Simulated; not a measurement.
# KAgF4: one candidate structure

Aim: relax KAgF4 from this start, structure reported for this formula (I4/mcm, No. 140), and see where it ends.

Program: an electronic-structure code. Level of theory: DFT PBE, scalar-relativistic, plane waves, PAW. These are calculated values, not measurements.

## 1. The starting structure

It takes space group I4/mcm (No. 140, tetragonal). Conventional cell: a = 5.847 Å, b = 5.847 Å, c = 11.553 Å, α = 90.00°, β = 90.00°, γ = 90.00°. K (site symmetry 422) has 8 F at 2.69 Å in its first shell of neighbours. Ag (site symmetry mmm) has 4 F at 1.88 Å in its first shell of neighbours. F (site symmetry m) has 1 Ag at 1.88 Å and 2 K at 2.69 Å in its first shell of neighbours.

Structure file:

```
K Ag F
1.0
    -2.92350    2.92350    5.77650
     2.92350   -2.92350    5.77650
     2.92350    2.92350   -5.77650
K Ag F
2 2 8
Cartesian
  0.0000 0.0000 2.8883
  0.0000 0.0000 8.6648
  0.0000 2.9235 0.0000
  2.9235 0.0000 0.0000
  0.9507 3.8742 1.3194
  1.9728 0.9507 1.3194
  1.9728 -0.9507 7.0959
  0.9507 1.9728 7.0959
  0.9507 1.9728 4.4571
  1.9728 -0.9507 4.4571
  1.9728 0.9507 -1.3194
  0.9507 3.8742 -1.3194
```

## 2. Quick check of gap, pressure and forces

File input.yaml:

```yaml
crystal:
  lattice:
    - [-2.9235, 2.9235, 5.7765]
    - [2.9235, -2.9235, 5.7765]
    - [2.9235, 2.9235, -5.7765]
  atoms:
    - { symbol: K, position: [0.25, 0.25, 0.0] }
    - { symbol: K, position: [0.75, 0.75, 0.0] }
    - { symbol: Ag, position: [0.5, 0.0, 0.5] }
    - { symbol: Ag, position: [0.0, 0.5, 0.5] }
    - { symbol: F, position: [0.7768, 0.2768, 0.8252] }
    - { symbol: F, position: [0.2768, 0.4516, 0.5] }
    - { symbol: F, position: [0.4516, 0.9516, 0.1748] }
    - { symbol: F, position: [0.9516, 0.7768, 0.5] }
    - { symbol: F, position: [0.7232, 0.5484, 0.5] }
    - { symbol: F, position: [0.2232, 0.7232, 0.1748] }
    - { symbol: F, position: [0.0484, 0.2232, 0.5] }
    - { symbol: F, position: [0.5484, 0.0484, 0.8252] }
basis:
  ecutwfc: 420
kpoints:
  mp_grid: { grid: [4, 4, 4] }
hamiltonian:
  xc: pbe
scf:
  occupations: { method: gaussian, width: 0.1 }
  lower_state_search: "off"
output:
  forces: true
  stress: true
  eigenvalues: true
```

The run is started by

```console
$ dft run input.yaml --threads 1 --pin off --max-ram 2560MiB --backend cpu --events-out ev --progress --plain --runs-dir out
```

Log, shortened:

```text
[...]
SCF converged after 7 iterations
Free energy (F): -24722.292280 eV
[...]
E sigma→0 (E₀):  -24722.292280 eV
Fermi energy:    3.148946 eV
[...]
--- Forces (eV/Å), atoms counted from 1 ---
  atom   1  K      0.00000000    -0.00000000     0.00000000
  atom   2  K     -0.00000000     0.00000000     0.00000000
  atom   3  Ag     0.00000000     0.00000000     0.00000000
  atom   4  Ag     0.00000000    -0.00000000     0.00000000
  atom   5  F      0.53383721     0.53383721     0.74428180
  atom   6  F     -0.53383721     0.53383721     0.74428180
  atom   7  F     -0.53383721    -0.53383721     0.74428180
  atom   8  F      0.53383721    -0.53383721     0.74428180
[...]
--- Stress (GPa, compression-positive) ---
        5.299697       0.000000       0.000000
        0.000000       5.299697       0.000000
        0.000000       0.000000       7.870893
  P = ⅓ Tr σ = 6.1568 GPa (61.568 kbar)
--- Band table (eV; the first three rows and the last of 13) ---
[...]
```

It took 10 s on 1 thread of Arm Neoverse V1, shared host; peak memory 0.5 GiB.

Read-out: pressure 6.2 GPa, largest force 1.06 eV/Å, gap on this mesh 2.13 eV. With stress or forces this large, a rough relaxation on a coarse mesh goes ahead of the careful one.

[end of part 1 of 3]
